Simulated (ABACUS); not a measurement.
## HfGeTe under changes of volume

One of the cells (21.217 Å³/atom); the others are scaled copies at fixed shape and fractional positions:

```
CELL_PARAMETERS angstrom
3.87000 0.00000 0.00000
0.00000 3.87000 0.00000
0.00000 0.00000 8.50000
ATOMIC_POSITIONS crystal
Hf 0.50000 0.00000 0.75900
Hf 0.00000 0.50000 0.24100
Te 0.50000 0.00000 0.38000
Te 0.00000 0.50000 0.62000
Ge 0.50000 0.50000 0.00000
Ge 0.00000 0.00000 0.00000
```

```yaml
Program: ABACUS 3.10.1
Functional: PBE
Potentials_or_basis: PseudoDojo NC SR 0.4.1 PBE standard
Cutoff: 1129 eV
Density_cutoff: 4517 eV
Basis: plane waves
k_mesh: 7 × 7 × 3
Occupations: fermi-dirac, width 0.05 eV
Spin: no spin polarisation
```

| volume (Å³/atom) | energy over the lowest point (meV/atom) | pressure (GPa) | largest force (eV/Å) |
| --- | --- | --- | --- |
| 19.944 | ? | ? | ? |
| 20.369 | 29.88 | 7.3 | 0.940 |
| 20.793 | 13.82 | 4.8 | 0.838 |
| 21.217 | 4.06 | 2.5 | 0.743 |
| 21.642 | 0.00 | 0.5 | 0.654 |
| 22.066 | 1.07 | -1.3 | 0.569 |
| 22.490 | 6.75 | -3.0 | 0.489 |

Task: What does the run at 19.944 Å³/atom give?

Result: Energy over the lowest point 52.92 meV/atom; pressure 10.1 GPa; largest force 1.049 eV/Å.

Worked out: A Birch-Murnaghan fit of order 3 (a polynomial in V^(-2/3)) to the other rows has its minimum at 21.76 Å³/atom with B0 = V·E''(V) = 96 GPa and B' = 4.4 at fixed shape and positions, which overstates the stiffness. It gives 53.03 meV/atom at 19.944 Å³/atom, against the run's 52.92, and -dE/dV = 10.2 GPa, against 10.1.

Energies are extrapolated to zero smearing.

Caveats: there are fewer bands than atomic start orbitals, so a level may be missed at k points of high symmetry; forces of over 1 eV/Å show positions far from the minimum, so gaps and moduli don't describe the material at rest (some runs).

Timing: 7 timed runs behind this (PBE equation of state; inputs of 6 atoms) took 24 to 26 s of wall time each (median 25 s), on 4 MPI ranks of AMD EPYC 9R45 (Zen 5). Launch command: `OMP_NUM_THREADS=1 mpirun -np 4 abacus > log`. The hosts were shared with other jobs.
